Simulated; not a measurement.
MnSe:

```
CELL_PARAMETERS angstrom
0.00000 2.73429 2.73429
2.73429 0.00000 2.73429
2.73429 2.73429 0.00000
ATOMIC_POSITIONS crystal
Se 0.50000 0.50000 0.50000
Mn 0.00000 0.00000 0.00000
```

The cell is a database's computed one.

| Quantity | Value |
| --- | --- |
| Program | unnamed code |
| Task | relaxation of cell and atoms |
| Functional | PBEsol |
| Dispersion | D4 |
| Potentials or basis | all-electron LAPW, scalar-relativistic |
| Basis error allowed | 0.001 eV/atom |
| k mesh | 8 × 8 × 8 |
| Occupations | fermi-dirac, width 0.05 eV |
| Spin | collinear spin, ferromagnetic start |
| Starting moments | [0.0, 4.0] μB |

At the start: volume 20.44 Å³/atom.

Question: How do energy, volume and symmetry change on relaxing?

Answer: Over 5 steps the energy falls by 73.3 meV/atom and the volume is 17.46 Å³/atom (-14.6 %); space group Fm-3m (No. 225, to 0.05 Å); moment 4.30 μB per cell.

The path:
| step | energy change (eV) | largest force (eV/Å) | volume (Å³) |
| --- | --- | --- | --- |
| 1 | 0.0000 | 0.0000 | 40.89 |
| 2 | -0.1465 | 0.0000 | 35.19 |
| 3 | -0.1466 | 0.0000 | 35.04 |
| 4 | -0.1467 | 0.0000 | 34.93 |
| 5 | -0.1467 | 0.0000 | 34.93 |

Final structure:
```
Se Mn
1.0
     0.00000    2.59439    2.59439
     2.59439    0.00000    2.59439
     2.59439    2.59439    0.00000
Se Mn
1 1
Cartesian
  2.5944 2.5944 2.5944
  0.0000 0.0000 0.0000
```

Caveat: a cell with one magnetic atom can't hold antiferromagnetic order, which such compounds often take.

Run time: the PBEsol+D4 cell relaxation behind this (2 atoms in its input) took 40 s (wall time) on 2 threads of Arm Neoverse V1, with a peak memory of 0.41 GiB. Launch command: `dft run input.yaml --threads 2 --pin off --max-ram 6144MiB --backend cpu --events-out ev --progress --plain --runs-dir out`. The host was shared with other jobs. The program was a development build.
